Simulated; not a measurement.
**SiO2 — O-17 nuclear quadrupole resonance**

Cell: a computed structure from the Materials Project (it need not be an observed phase), atoms as given.

Space group P3_221 (No. 154); a = 4.9166, c = 5.4316 Å, γ = 120.00°.

| site | Wyckoff | site symmetry | x | y | z |
| --- | --- | --- | --- | --- | --- |
| Si | 3a | .2. | 0.0000 | 0.4688 | 0.3333 |
| O | 6c | 1 | 0.1445 | 0.7314 | 0.5478 |

One atom of each set is listed.

Computed with an electronic-structure code: DFT, r2SCAN, plane waves and PAW, scalar-relativistic, 500 eV cutoff, Γ-centred 6×6×5 k-points, Fermi–Dirac smearing 0.01 eV.

O-17: I = 5/2, Q = -25.58 mb (year-2017 value). Static lattice, zero field.

Question: The simulated lines lie at 0.882, 1.68 MHz. What are |C_Q|, η and |V_zz| at O?

Answer: For I = 5/2 and η = 0 the lines are 3|C_Q|/20 and twice that; η pulls their ratio below 2. Here |C_Q| = 5.63 MHz, η = 0.20 and |V_zz| = 9.10 × 10²¹ V/m². The calculation gives V_zz positive; the lines don't show the sign. The site has 2 Si at 1.61–1.62 Å, angle 143°.

At O V_zz runs parallel to the line that joins its two neighbours (within 1°).

Time and hardware: the run behind this (9 atoms in its input) took 35 s of wall time on one thread of Arm Neoverse V1, with a peak memory of 0.54 GiB. The host was shared, so the time is rough. The program was a development build.
